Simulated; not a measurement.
**Structures of BaPbO$_{3}$: which is lowest?**

Plane-wave DFT with scalar-relativistic PAW potentials, cutoff 420 eV, Γ-centred meshes chosen by cell and gap, Gaussian smearing with energies taken to zero width. Every cell was relaxed (cell and atoms) in a run of its own, within the symmetry of its start. Functional: PBE.

Relaxed structures (starts from databases or built by putting these elements on another compound's sites):
A. Imma, 10 atoms in the computed cell, a = 6.118 Å, b = 8.652 Å, c = 6.199 Å; sites (symmetry × multiplicity) Ba mm2 × 4, Pb 2/m.. × 4, O .2. × 8 + mm2 × 4; start: database
B. Pm-3m, 5 atoms in the computed cell, a = 4.350 Å; sites (symmetry × multiplicity) Ba m-3m × 1, Pb m-3m × 1, O 4/mm.m × 3; start: database

Rank them by energy. Could pressure change the order?

| structure | group | E − E(lowest) (meV/atom) | V (Å³/atom) | gap on mesh (eV) |
| --- | --- | --- | --- | --- |
| A | Imma | 0.0 | 16.41 | 0.21 |
| B | Pm-3m | 34 | 16.46 | 0.00 |

A is lowest, 34 meV/atom under B. The lowest is also the densest of these, so pressure wouldn't bring one of the others in at first order. Other structures may lie lower than all of these, and vibrations aren't counted.

Spin-orbit coupling is left out, which matters for the bands of heavy elements. For Tl, Pb and Bi spin-orbit coupling shifts energies too.

Of two timed runs behind this (PBE cell relaxation; inputs of 5 to 10 atoms), the shorter needed 15 s of wall time and the longer 4 min, on 1 to 2 threads of AMD EPYC 7B13 (Zen 3) or Arm Neoverse V1. Launch command of the longer: `dft run input.yaml --threads 2 --pin off --max-ram 5120MiB --backend cpu --events-out ev --progress --plain --runs-dir out`. The hosts were shared, so the times are rough. The program was a development build.
